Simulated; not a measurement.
## NbRu: the effect of functional

NbRu:

```
Ru Nb
1.0
     3.16263    0.00000    0.00000
     0.00000    3.16263    0.00000
     0.00000    0.00000    3.16263
Ru Nb
1 1
Direct
  0.50000 0.50000 0.50000
  0.00000 0.00000 0.00000
```

The cell isn't the ideal one: volume scaled by 0.98.

Alike in all runs:

| Property | Result |
| --- | --- |
| Program | unnamed code |
| Task | single point |
| Potentials or basis | built-in PAW |
| k mesh | 8 × 8 × 8 |
| Occupations | fermi-dirac, width 0.05 eV |
| Spin | no spin polarisation |

Question: One run gave: pressure -5.2 GPa. Which functional did it use?
A. PBEsol
B. LDA
C. r2SCAN

Answer: A.

| functional | cutoff | pressure (GPa) |
| --- | --- | --- |
| LDA | 420 eV (not typed: the program's choice for these potentials) | -9.9 |
| PBEsol | 420 eV (not typed: the program's choice for these potentials) | -5.2 |
| r2SCAN | 500 eV (not typed: the program's choice for these potentials) | -0.5 |

Caveats: the PAW data sets come from PBE, with cores solved anew for the run's functional, which leaves a small shift of forces and pressure.

Wall time of the runs with 2 atoms in the input: PBEsol single point, 1.7 s; LDA single point, 2 s; r2SCAN single point, 3.6 s. They ran on 2 threads of Intel Xeon at 2.5 GHz (Skylake/Cascade Lake). Each time covers all that its run computed. The hosts were shared with other jobs. The program was a development build.
